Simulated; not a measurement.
## Ra under changes of volume

One of the cells (69.580 Å³/atom); the others are scaled copies at fixed shape and fractional positions:

```
Ra
1.0
    -2.59105    2.59105    2.59105
     2.59105   -2.59105    2.59105
     2.59105    2.59105   -2.59105
Ra
1
Cartesian
  0.0000 0.0000 0.0000
```

```yaml
Program: an electronic-structure code
Functional: PBE
Dispersion: D4
Potentials_or_basis: all-electron LAPW, relativistic spinors
Cutoff: 77 eV (chosen from the basis error)
Basis_error_allowed: 0.0005 eV/atom
k_mesh: 5 × 5 × 5
Occupations: fermi-dirac, width 0.05 eV
Spin: spin-orbit coupling, no magnetisation
```

```csv
volume (Å³/atom),energy over the lowest point (meV/atom),pressure (GPa)
65.487,0.00,0.0
66.852,0.74,-0.2
68.216,2.62,-0.3
69.580,5.59,-0.4
70.945,9.58,-0.6
72.309,?,?
```

**Question.** What does the run at 72.309 Å³/atom give?

**Answer.** Energy over the lowest point 14.55 meV/atom; pressure -0.7 GPa.

Worked out: A Birch-Murnaghan fit of order 3 (a polynomial in V^(-2/3)) to the other rows has its minimum at 65.33 Å³/atom, just outside them, with B0 = V·E''(V) = 6.8 GPa (rough, since the energies scatter). It gives 14.53 meV/atom at 72.309 Å³/atom, against the run's 14.55, and -dE/dV = -0.6 GPa, against -0.7.

Energies are extrapolated to zero smearing.

Caveats: the k mesh is thin for a metal, which can move the energy by tens of meV per atom; pairwise dispersion overbinds metals, which lowers pressure and volume.

Time and hardware: 6 timed runs behind this (PBE+D4 single point with spin-orbit coupling) took 8.1 to 12 s of wall time each (median 10 s), on one thread of Intel Xeon Platinum 8375C (Ice Lake). Launch command: `dft run input.yaml --threads 1 --pin off --max-ram 2560MiB --backend cpu --events-out ev --progress --plain --runs-dir out`. The hosts were shared, so the times are rough. The program was a development build.
